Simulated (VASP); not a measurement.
Here is a VASP 6.6.1 calculation.

The input POSCAR:

```
CdO
1.0
    3.6438946123      0.0000000000      0.0000000000
   -1.8219473062      3.1557053030      0.0000000000
    0.0000000000      0.0000000000      5.7284941100
Cd O
2 2
Direct
    0.3333333333      0.6666666667      0.9986615200
    0.6666666667      0.3333333333      0.4986615200
    0.3333333333      0.6666666667      0.3862384800
    0.6666666667      0.3333333333      0.8862384800
```

INCAR.step1

```
PREC = Accurate
ENCUT = 600
EDIFF = 1E-8
ISMEAR = 0
SIGMA = 0.02
LREAL = False
LASPH = True
NELM = 80
ALGO = Fast
ISIF = 3
LWAVE = False
LCHARG = False
GGA = PE
IBRION = 2
NSW = 40
EDIFFG = -0.002
```

File INCAR.step2:

```
PREC = Accurate
ENCUT = 600
EDIFF = 1E-8
ISMEAR = 0
SIGMA = 0.02
LREAL = False
LASPH = True
NELM = 80
ALGO = Fast
ISIF = 3
LWAVE = False
LCHARG = False
GGA = PE
IBRION = 6
NFREE = 2
POTIM = 0.015
NSW = 1
```

Contents of KPOINTS:

```
Automatic mesh
0
Gamma
  6 6 4
```

Potentials or basis: VASP PAW PBE potentials, release 64 (Cd, O).

The run is started by

```sh
$ cat potpaw_PBE.64/Cd/POTCAR potpaw_PBE.64/O/POTCAR > POTCAR
$ cp INCAR.step1 INCAR
$ mpirun -np 1 vasp_std > vasp.out
$ cp CONTCAR POSCAR
$ cp INCAR.step2 INCAR
$ mpirun -np 1 vasp_std > vasp.out
```

Task: Predict the Voigt bulk modulus.

Result: 92 GPa.

Task: What does it give for the highest phonon frequency at Γ, LO-TO splitting left out?

Result: 422 cm⁻¹.

Task: What does it give for the space group after relaxing (to 0.05 Å)?

Result: P6_3mc (No. 186).

Elastic tensor in Voigt notation (GPa, in the Cartesian axes of the cell as first typed):
```
122  88  77   0   0   0
 88 122  77   0   0   0
 77  77 104   0   0   0
  0   0   0  18   0   0
  0   0   0   0  18   0
  0   0   0   0   0  17
```

The PBE elastic-constant run behind this (4 atoms in its input) took 12 min (wall time) on one MPI rank of Intel Xeon 6975P-C (Granite Rapids). The host was shared with other jobs, which can slow a run.
